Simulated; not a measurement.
³⁹K NMR of the central transition in KCdF3

Cell: a Materials Project structure (computed, not necessarily an observed phase), atoms as given.

Space group Pnma (No. 62); a = 6.1811, b = 8.6414, c = 6.0821 Å.

| site | Wyckoff | site symmetry | x | y | z |
| --- | --- | --- | --- | --- | --- |
| K | 4c | .m. | 0.0435 | 0.2500 | 0.9900 |
| Cd | 4b | -1 | 0.0000 | 0.0000 | 0.5000 |
| F9 | 8d | 1 | 0.2929 | 0.4572 | 0.7054 |
| F17 | 4c | .m. | 0.4732 | 0.2500 | 0.0816 |

One atom of each set is listed.

Level of theory: DFT, PBE, plane waves and PAW, scalar-relativistic, 420 eV cutoff, Γ-centred 4×3×4 k-points, Fermi–Dirac smearing 0.02 eV.

³⁹K has I = 3/2 and Q = 60.30 mb (Pyykkö 2018); at 23.5 T its Larmor frequency is ν₀ = 46.7 MHz. Only the quadrupole interaction is simulated: positions count from each site's isotropic chemical shift, and J coupling is left out, as are shift anisotropy and dipolar coupling, which fast spinning averages.

Simulated pattern of one K site (fast magic-angle spinning, Gaussian broadening 0.1 kHz):

(offset (kHz), height): (-3.733, 0), (-3.636, 0), (-3.538, 5), (-3.441, 8), (-3.344, 8), (-3.247, 9), (-3.150, 9), (-3.052, 9), (-2.955, 9), (-2.858, 10), (-2.761, 12), (-2.664, 26), (-2.567, 33), (-2.469, 35), (-2.372, 37), (-2.275, 41), (-2.178, 46), (-2.081, 58), (-1.984, 96), (-1.886, 92), (-1.789, 74), (-1.692, 68), (-1.595, 65), (-1.498, 64), (-1.400, 65), (-1.303, 67), (-1.206, 72), (-1.109, 82), (-1.012, 100), (-0.915, 85), (-0.817, 69), (-0.720, 61), (-0.623, 56), (-0.526, 52), (-0.429, 49), (-0.332, 46), (-0.234, 41), (-0.137, 13), (-0.040, 0), (0.057, 0)

Q: Which |C_Q| and η does the pattern imply?

A: The pattern spans 3.39 kHz before broadening and its centre of gravity is at -1.46 kHz, which fixes P_Q; the places of the horns and steps fix η. That gives P_Q = 1.65 MHz, |C_Q| = 1.60 MHz and η = 0.43. The sign of C_Q can't be read from the pattern.

The run took 43 s of wall time (43 s of CPU time) and 0.93 GiB at its peak, on 1 thread of Intel Xeon Platinum 8488C (Sapphire Rapids) (x86_64; 16 cores open to the job, memory cap 2.5 GiB, no GPU), a shared host with a load of 0.5 a core.
